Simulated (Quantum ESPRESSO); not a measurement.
Wanted: the native input for a Quantum ESPRESSO 7.5 run.

```
Task                        : band structure
Functional                  : LDA
Potentials or basis         : GBRV 1.5 LDA
Cutoff                      : 612 eV
Density cutoff              : 4898 eV
k mesh                      : 8 × 8 × 5
Occupations                 : fermi-dirac, width 0.05 eV
Spin                        : no spin polarisation
Form of the LDA correlation : PZ81
Mixing beta                 : 0.5
Most SCF iterations         : 120
SCF threshold               : 6e-10 Ry
```

Crystal: PtSeS.

```
Pt Se S
1.0
     3.68248    0.00000    0.00000
    -1.84124    3.18912    0.00000
     0.00000    0.00000    5.42638
Pt Se S
1 1 1
Direct
  0.33333 0.66667 0.00807
  0.00000 0.00000 0.76167
  0.66667 0.33333 0.23026
```

The cell comes from a database or a generator and needn't be the stable form of this composition.

These files were run (other wordings do the same):

pw.in

```
&CONTROL
  calculation = 'scf'
  prefix = 'pwscf'
  outdir = './tmp'
  pseudo_dir = './pseudo'
  tprnfor = .true.
  tstress = .true.
  disk_io = 'low'
/
&SYSTEM
  ibrav = 0
  celldm(1) = 8
  nat = 3
  ntyp = 3
  ecutwfc = 45
  ecutrho = 360
  nbnd = 21
  occupations = 'smearing'
  smearing = 'fd'
  degauss = 0.00367493
/
&ELECTRONS
  conv_thr = 6d-10
  electron_maxstep = 120
  mixing_beta = 0.5
/
ATOMIC_SPECIES
Pt   195.0840 pt_lda_v1.4.uspp.F.UPF
Se    78.9710 se_lda_v1.uspp.F.UPF
S     32.0600 s_lda_v1.4.uspp.F.UPF
CELL_PARAMETERS alat
  0.8698606355128   0.0000000000000   0.0000000000000
 -0.4349303177564   0.7533214081201   0.0000000000000
  0.0000000000000   0.0000000000000   1.2817965060183
ATOMIC_POSITIONS crystal
Pt     0.3333333333    0.6666666667    0.0080690000
Se     0.0000000000    0.0000000000    0.7616700000
S      0.6666666667    0.3333333333    0.2302610000
K_POINTS automatic
8 8 5 0 0 0
```

bands.in

```
&CONTROL
  calculation = 'bands'
  prefix = 'pwscf'
  outdir = './tmp'
  pseudo_dir = './pseudo'
  disk_io = 'low'
  verbosity = 'high'
/
&SYSTEM
  ibrav = 0
  celldm(1) = 8
  nat = 3
  ntyp = 3
  ecutwfc = 45
  ecutrho = 360
  nbnd = 21
  occupations = 'smearing'
  smearing = 'fd'
  degauss = 0.00367493
/
&ELECTRONS
  conv_thr = 1d-08
  electron_maxstep = 120
  mixing_beta = 0.5
  diago_full_acc = .true.
  startingwfc = 'random'
/
ATOMIC_SPECIES
Pt   195.0840 pt_lda_v1.4.uspp.F.UPF
Se    78.9710 se_lda_v1.uspp.F.UPF
S     32.0600 s_lda_v1.4.uspp.F.UPF
CELL_PARAMETERS alat
  0.8698606355128   0.0000000000000   0.0000000000000
 -0.4349303177564   0.7533214081201   0.0000000000000
  0.0000000000000   0.0000000000000   1.2817965060183
ATOMIC_POSITIONS crystal
Pt     0.3333333333    0.6666666667    0.0080690000
Se     0.0000000000    0.0000000000    0.7616700000
S      0.6666666667    0.3333333333    0.2302610000
K_POINTS crystal
60
 0.0000000000  0.0000000000  0.0000000000 1
 0.0714285714  0.0000000000  0.0000000000 1
 0.1428571429  0.0000000000  0.0000000000 1
 0.2142857143  0.0000000000  0.0000000000 1
 0.2857142857  0.0000000000  0.0000000000 1
 0.3571428571  0.0000000000  0.0000000000 1
 0.4285714286  0.0000000000  0.0000000000 1
 0.5000000000  0.0000000000  0.0000000000 1
 0.4583333333  0.0833333333  0.0000000000 1
 0.4166666667  0.1666666667  0.0000000000 1
 0.3750000000  0.2500000000  0.0000000000 1
 0.3333333333  0.3333333333  0.0000000000 1
 0.2962962963  0.2962962963  0.0000000000 1
 0.2592592593  0.2592592593  0.0000000000 1
 0.2222222222  0.2222222222  0.0000000000 1
 0.1851851852  0.1851851852  0.0000000000 1
 0.1481481481  0.1481481481  0.0000000000 1
 0.1111111111  0.1111111111  0.0000000000 1
 0.0740740741  0.0740740741  0.0000000000 1
 0.0370370370  0.0370370370  0.0000000000 1
 0.0000000000  0.0000000000  0.0000000000 1
 0.0000000000  0.0000000000  0.1250000000 1
 0.0000000000  0.0000000000  0.2500000000 1
 0.0000000000  0.0000000000  0.3750000000 1
 0.0000000000  0.0000000000  0.5000000000 1
 0.0625000000  0.0000000000  0.5000000000 1
 0.1250000000  0.0000000000  0.5000000000 1
 0.1875000000  0.0000000000  0.5000000000 1
 0.2500000000  0.0000000000  0.5000000000 1
 0.3125000000  0.0000000000  0.5000000000 1
 0.3750000000  0.0000000000  0.5000000000 1
 0.4375000000  0.0000000000  0.5000000000 1
 0.5000000000  0.0000000000  0.5000000000 1
 0.4666666667  0.0666666667  0.5000000000 1
 0.4333333333  0.1333333333  0.5000000000 1
 0.4000000000  0.2000000000  0.5000000000 1
 0.3666666667  0.2666666667  0.5000000000 1
 0.3333333333  0.3333333333  0.5000000000 1
 0.3000000000  0.3000000000  0.5000000000 1
 0.2666666667  0.2666666667  0.5000000000 1
 0.2333333333  0.2333333333  0.5000000000 1
 0.2000000000  0.2000000000  0.5000000000 1
 0.1666666667  0.1666666667  0.5000000000 1
 0.1333333333  0.1333333333  0.5000000000 1
 0.1000000000  0.1000000000  0.5000000000 1
 0.0666666667  0.0666666667  0.5000000000 1
 0.0333333333  0.0333333333  0.5000000000 1
 0.0000000000  0.0000000000  0.5000000000 1
 0.5000000000  0.0000000000  0.5000000000 1
 0.5000000000  0.0000000000  0.4000000000 1
 0.5000000000  0.0000000000  0.3000000000 1
 0.5000000000  0.0000000000  0.2000000000 1
 0.5000000000  0.0000000000  0.1000000000 1
 0.5000000000  0.0000000000  0.0000000000 1
 0.3333333333  0.3333333333  0.0000000000 1
 0.3333333333  0.3333333333  0.1000000000 1
 0.3333333333  0.3333333333  0.2000000000 1
 0.3333333333  0.3333333333  0.3000000000 1
 0.3333333333  0.3333333333  0.4000000000 1
 0.3333333333  0.3333333333  0.5000000000 1
```

Potentials or basis: GBRV 1.5 LDA.

Run with:

```bash
$ OMP_NUM_THREADS=1 mpirun -n 2 pw.x -nk 2 -in pw.in > pw.out
$ OMP_NUM_THREADS=1 mpirun -n 2 pw.x -nk 2 -in bands.in > bands.out
```

It gave:

The pressure is -7.6 GPa, the largest force is 0.650 eV/Å and the band gap on the k mesh is 0.47 eV, indirect (least direct gap 0.74 eV). The band gap along the path is 0.38 eV, indirect (least direct gap 1.19 eV).

Caveat: some levels on the path didn't converge; spin-orbit coupling is left out, which moves the levels of the heavy elements; the mesh misses the band edges, which the band path finds closer together.

Wall time 41 s on 2 MPI ranks on AMD EPYC 9R45 96-Core Processor (Zen 5), with other jobs on the host, peak memory 0.34 GiB a rank.
